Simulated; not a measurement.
**Al2O3: Ge on an Al site**

All numbers are calculated (PBEsol, collinear spin where a state has unpaired electrons to hold, no spin-orbit coupling; PAW set soft_2, 420 eV, k-mesh 2×2×2 shifted by half a step), not measured.

The relaxed host crystal (Kohn–Sham gap 6.03 eV over the whole zone):

```
Al O
1.0
     2.38693    1.37810    4.33829
    -2.38693    1.37810    4.33829
     0.00000   -2.75619    4.33829
Al O
4 6
Direct
  0.14792 0.14792 0.14792
  0.35208 0.35208 0.35208
  0.64792 0.64792 0.64792
  0.85208 0.85208 0.85208
  0.94414 0.55586 0.25000
  0.44414 0.75000 0.05586
  0.55586 0.25000 0.94414
  0.25000 0.94414 0.55586
  0.75000 0.05586 0.44414
  0.05586 0.44414 0.75000
```

Supercell of 40 atoms, rows of the matrix [[-1,1,1],[1,-1,1],[1,1,-1]] times the cell vectors; Ge on an Al site at (0.148, 0.148, 0.148) in fractions of the cell above. Atoms are relaxed at the host's cell; charged cells sit in a uniform background.

Task: How does the lattice relax around the defect, and where do the electrons go?

Result: Distances from the Ge atom (Å), by shell of the perfect crystal:

```
shell  perfect crystal  charge +1  charge 0
  3 O             1.86       1.85      1.96
  3 O             1.97       1.97      2.13
 1 Al             2.66       2.71      2.76
 3 Al             2.80       2.84      2.85
```

```
charge  moment of the cell (μB)  moment on Ge (μB)  gap of the cell on the mesh (eV)           carriers
    +1                     0.00               0.00                              5.66  none in the bands
     0                     1.00               0.21                              0.41  none in the bands
```

On this mesh the host's own supercell has a gap of 7.12 eV.

Formation energy of the neutral defect: 6.21 eV, taking atoms from and to the elements' standard states (no corrections for gases), so it belongs to those chemical potentials alone.

Charge-transition levels, with point-charge and potential-alignment terms: (+1/0) lies 4.47 eV above the valence band top. Lowest charge for a Fermi level at the valence band top: +1, at mid gap: +1, at the conduction band bottom: 0 (among the charges +1, 0). With the Fermi level at the valence band top the state +1 costs 1.74 eV, and 4.75 eV with the Fermi level at mid gap, which lies 3.01 eV above the valence band top; atoms are taken from and to the elements' standard states.

Relaxed cell at charge +1:

```
Al2O3 Ge_Al charge 1
1.0
    -4.7739   -2.7562    4.3383
     4.7739   -2.7562    4.3383
     0.0000    5.5124    4.3383
Ge Al O
1 15 24
Direct
  0.1481 0.1481 0.1481
  0.6481 0.6487 0.1455
  0.6487 0.1455 0.6481
  0.1455 0.6481 0.6487
  0.3565 0.3565 0.3565
  0.8475 0.8515 0.3536
  0.8515 0.3536 0.8475
  0.3536 0.8475 0.8515
  0.6488 0.6488 0.6488
  0.1466 0.1468 0.6468
  0.1468 0.6468 0.1466
  0.6468 0.1466 0.1468
  0.8521 0.8521 0.8521
  0.3562 0.3546 0.8472
  0.3546 0.8472 0.3562
  0.8472 0.3562 0.3546
  0.4031 0.5976 0.7487
  0.9036 0.0973 0.7498
  0.9034 0.5981 0.2498
  0.4005 0.0961 0.2525
  0.4026 0.2485 0.5984
  0.9025 0.7506 0.5969
  0.9054 0.2519 0.0959
  0.4011 0.7489 0.0983
  0.5976 0.7487 0.4031
  0.0961 0.2525 0.4005
  0.0973 0.7498 0.9036
  0.5981 0.2498 0.9034
  0.7487 0.4031 0.5976
  0.2498 0.9034 0.5981
  0.2525 0.4005 0.0961
  0.7498 0.9036 0.0973
  0.2485 0.5984 0.4026
  0.7489 0.0983 0.4011
  0.7506 0.5969 0.9025
  0.2519 0.0959 0.9054
  0.5984 0.4026 0.2485
  0.0959 0.9054 0.2519
  0.0983 0.4011 0.7489
  0.5969 0.9025 0.7506
```

Caveats: semilocal functionals make gaps too small, which shifts levels too; small supercell, so energies and levels can be off by tenths of an eV; the atoms kept the symmetry of the start, so a distorted state could lie lower.

Cost: 6 of the runs behind this took 1.3 to 46 s of wall time each (median 13 s), on 8 threads of Arm Neoverse V1. Of these: PBEsol single point (40 atoms), 1.3 s; PBEsol cell relaxation (10 atoms), 8 s; PBEsol relaxation (2 runs, 40 atoms), 18 to 29 s each; PBEsol phonon run, 46 s. Launch command: `dft run input.yaml --threads 8 --pin off --max-ram 16384MiB --backend cpu --events-out ev --progress --plain --runs-dir out`. The times give a sense of scale, and aren't a controlled comparison. The machines were shared, so the times are rough. The program was a development build.
